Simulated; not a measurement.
The system is CrB2.

```xyz
3
Lattice="2.9700 0.0000 0.0000 -1.4850 2.5721 0.0000 0.0000 0.0000 3.0700" Properties=species:S:1:pos:R:3 pbc="T T T"
Cr    0.0000    0.0000    0.0000
B     1.4850    0.8574    1.5350
B     0.0000    1.7147    1.5350
```

Base run:

```yaml
Program: an electronic-structure code
Functional: r2SCAN
Potentials_or_basis: built-in PAW
Cutoff: "500 eV (not typed: the program's choice for these potentials)"
k_mesh: 10 × 10 × 9
Occupations: fermi-dirac, width 0.05 eV
Spin: collinear spin, ferromagnetic start
Starting_moments: "[3.0, 0.0, 0.0] μB"
```

Its results: band gap on the k mesh none (metal or under the smearing width); pressure 1.4 GPa; net moment 2.02 μB per cell; site moments Cr +2.00; B -0.04 μB.

**Question.** The run is repeated on the same cell with these changes: functional from r2SCAN to BLYP; cutoff from 500 eV (not typed: the program's choice for these potentials) to 420 eV (not typed: the program's choice for these potentials). What comes out?

**Answer.** Band gap on the k mesh none (metal or under the smearing width); pressure 3.9 GPa; net moment 1.28 μB per cell; site moments Cr +1.21; B -0.01 μB.

Caveats: a cell with one magnetic atom can't hold antiferromagnetic order, which such compounds often take; the PAW data sets come from PBE, with cores solved anew for the run's functional, which leaves a small shift of forces and pressure; the magnetic or orbital state may not be the lowest (some runs).

Wall times with 3 atoms in the input: BLYP band structure, 3.4 s; r2SCAN band structure, 6.2 s. They ran on 2 threads of Intel Xeon Platinum 8488C (Sapphire Rapids). Launch command: `dft run input.yaml --threads 2 --pin off --max-ram 5632MiB --backend cpu --events-out ev --progress --plain --runs-dir out`. This isn't a like-for-like benchmark. The hosts were shared, so the times are rough. The program was a development build.
